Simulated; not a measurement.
# BiSe under changes of volume

One of the cells (26.865 Å³/atom); the others are scaled copies at fixed shape and fractional positions:

```
CELL_PARAMETERS angstrom
0.00000 2.99500 2.99500
2.99500 0.00000 2.99500
2.99500 2.99500 0.00000
ATOMIC_POSITIONS crystal
Bi 0.00000 0.00000 0.00000
Se 0.50000 0.50000 0.50000
```

Measurements of this composition are mostly on another form, of space group No. 164.

- Program: an electronic-structure code
- Functional: PBEsol
- Potentials or basis: all-electron LAPW, scalar-relativistic
- Cutoff: 198 eV (chosen from the basis error)
- Basis error allowed: 0.001 eV/atom
- k mesh: 8 × 8 × 8
- Occupations: fermi-dirac, width 0.05 eV
- Spin: no spin polarisation

| volume (Å³/atom) | energy over the lowest point (meV/atom) | pressure (GPa) |
| --- | --- | --- |
| 25.253 | 60.28 | 7.9 |
| 25.791 | 37.08 | 5.9 |
| 26.328 | 20.04 | 4.2 |
| 26.865 | 8.52 | 2.6 |
| 27.403 | ? | ? |
| 27.940 | 0.00 | -0.1 |
| 28.477 | 2.06 | -1.2 |

**Question.** What does the run at 27.403 Å³/atom give?

**Answer.** Energy over the lowest point 2.01 meV/atom; pressure 1.2 GPa.

Worked out: A Birch-Murnaghan fit of order 3 (a polynomial in V^(-2/3)) to the other rows has its minimum at 27.93 Å³/atom with B0 = V·E''(V) = 63 GPa and B' = 4.2. It gives 2.00 meV/atom at 27.403 Å³/atom, against the run's 2.01, and -dE/dV = 1.2 GPa, against 1.2.

Energies are extrapolated to zero smearing.

Cost: 6 timed runs behind this (PBEsol single point; inputs of 2 atoms) took 5.7 to 6.1 s of wall time each (median 5.8 s), on one thread of Intel Xeon Platinum 8488C (Sapphire Rapids). Launch command: `dft run input.yaml --threads 1 --pin off --max-ram 3072MiB --backend cpu --events-out ev --progress --plain --runs-dir out`. The hosts were shared with other jobs. The program was a development build.
